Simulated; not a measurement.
## BaClF: computed DOS

```yaml
crystal:
  lattice:
    - [4.41831, 0.00000, 0.00000]
    - [0.00000, 4.41831, 0.00000]
    - [0.00000, 0.00000, 7.28097]
  atoms:
    - { symbol: Ba, position: [0.00000, 0.50000, 0.79500] }
    - { symbol: Ba, position: [0.50000, 0.00000, 0.20500] }
    - { symbol: Cl, position: [0.50000, 0.00000, 0.64864] }
    - { symbol: Cl, position: [0.00000, 0.50000, 0.35136] }
    - { symbol: F, position: [0.00000, 0.00000, 0.00000] }
    - { symbol: F, position: [0.50000, 0.50000, 0.00000] }
```

Conventional cell: a = 4.418 Å, b = 4.418 Å, c = 7.281 Å, α = 90.00°, β = 90.00°, γ = 90.00°. Around Ba (atom 1) lie 4 F at 2.67 Å. Cl (atom 3) is surrounded by 5 Ba at 3.23 to 3.30 Å and 4 F at 3.38 Å. F (atom 5) has 4 Ba at 2.67 Å as nearest neighbours.

The cell is the one relaxed in the Materials Project (mp-23432), not relaxed further here; entries there can be hypothetical.

Spin–orbit coupling is left out, though it moves levels of the heavy atoms by tenths of an eV or more.

Theory: DFT, r2SCAN, all-electron LAPW, scalar-relativistic.

Sampling and basis: a Γ-centred 6×6×4 k mesh, Fermi–Dirac smearing of 0.02 eV, basis error target 0.5 meV/atom, no spin polarisation.

States per eV and cell, averaged over 0.6 eV, from -10.0 to 6.6 eV, with energies (bin centres) from the valence-band top; empty bins are left out. The partial columns, the largest 5 alone, are projections on Löwdin-orthogonalised atomic shells (those that the program's projection atoms carry: the occupied ones and, for some elements, an empty d or f shell; other empty shells have no column), summed over atoms of an element. Weights on diffuse s and p shells depend on that basis and aren't pure angular character.

| E (eV) | total | Ba 5p | F 2p | Cl 3p | Ba 6s | Cl 3s |
| --- | --- | --- | --- | --- | --- | --- |
| -9.8 | 18.38 | 17.44 | 0.45 | 0.19 | 0.01 | 0.21 |
| -9.2 | 1.62 | 1.53 | 0.01 | 0.01 | 0.00 | 0.05 |
| -2.6 | 3.08 | 0.07 | 2.42 | 0.41 | 0.11 | 0.00 |
| -2.0 | 14.66 | 0.31 | 13.11 | 0.76 | 0.15 | 0.01 |
| -1.4 | 3.08 | 0.05 | 2.14 | 0.82 | 0.02 | 0.00 |
| -0.8 | 9.09 | 0.15 | 0.80 | 7.86 | 0.14 | 0.01 |
| -0.2 | 10.09 | 0.09 | 0.53 | 9.29 | 0.05 | 0.00 |
| 6.4 | 0.26 | 0.00 | 0.00 | 0.00 | 0.00 | 0.00 |

Which of the resolved shells contributes most in the top eV of the valence band?

Cl 3p, with 91 % of all states there; F 2p follows with 6 %.

The run behind this (6 atoms in its input) took 2.7 min on 2 threads of Intel Xeon at 2.5 GHz (Skylake/Cascade Lake), with a peak memory of 0.9 GiB. The command was `dft run input.yaml --threads 2 --pin off --max-ram 6144MiB --backend cpu --events-out ev --progress --plain --runs-dir out`. The host was shared with other jobs. The program was a development build.
